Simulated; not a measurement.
Crystal: BN.

```
N B
1.0
     0.00000    3.49532    2.16609
     1.25163    0.00000    2.16609
     1.25163    3.49532    0.00000
N B
1 1
Direct
  0.66665 0.66665 0.33335
  0.00005 0.00005 0.99995
```

Measurements of this composition are mostly on another form, of space group No. 194.

Base run:

| Item | Value |
| --- | --- |
| Program | unnamed code |
| Functional | PBE |
| Potentials or basis | all-electron LAPW, scalar-relativistic |
| Cutoff | 525 eV (chosen from the basis error) |
| Basis error allowed | 0.001 eV/atom |
| k mesh | 13 × 13 × 13 |
| Occupations | fermi-dirac, width 0.05 eV |
| Spin | no spin polarisation |

Its results: band gap on the k mesh 3.90 eV, indirect (least direct gap 4.65 eV); pressure 3.2 GPa; largest force 0.010 eV/Å.

Q: After a change of settings the same cell gave: band gap on the k mesh 3.80 eV, indirect (least direct gap 4.59 eV); pressure 0.5 GPa; largest force 0.010 eV/Å. Which change was it?
A. functional from PBE to LDA
B. functional from PBE to r2SCAN
C. functional from PBE to PBEsol

A: C.

PBEsol binds more tightly than PBE, so the same cell stands under less pressure.

Caveats: an odd mesh through Γ misses points on the zone boundary, where band edges often lie (some runs); the mesh misses the band edges, which the band path finds closer together (some runs).

Wall time of the runs with 2 atoms in the input: PBE single point, 61 s; LDA band structure, 76 s; PBEsol band structure, 77 s; r2SCAN band structure, 82 s. They ran on one thread of Arm Neoverse V1 or Intel Xeon Platinum 8259CL (Skylake/Cascade Lake). Each time covers all that its run computed. The hosts were shared, and the program was a development build.
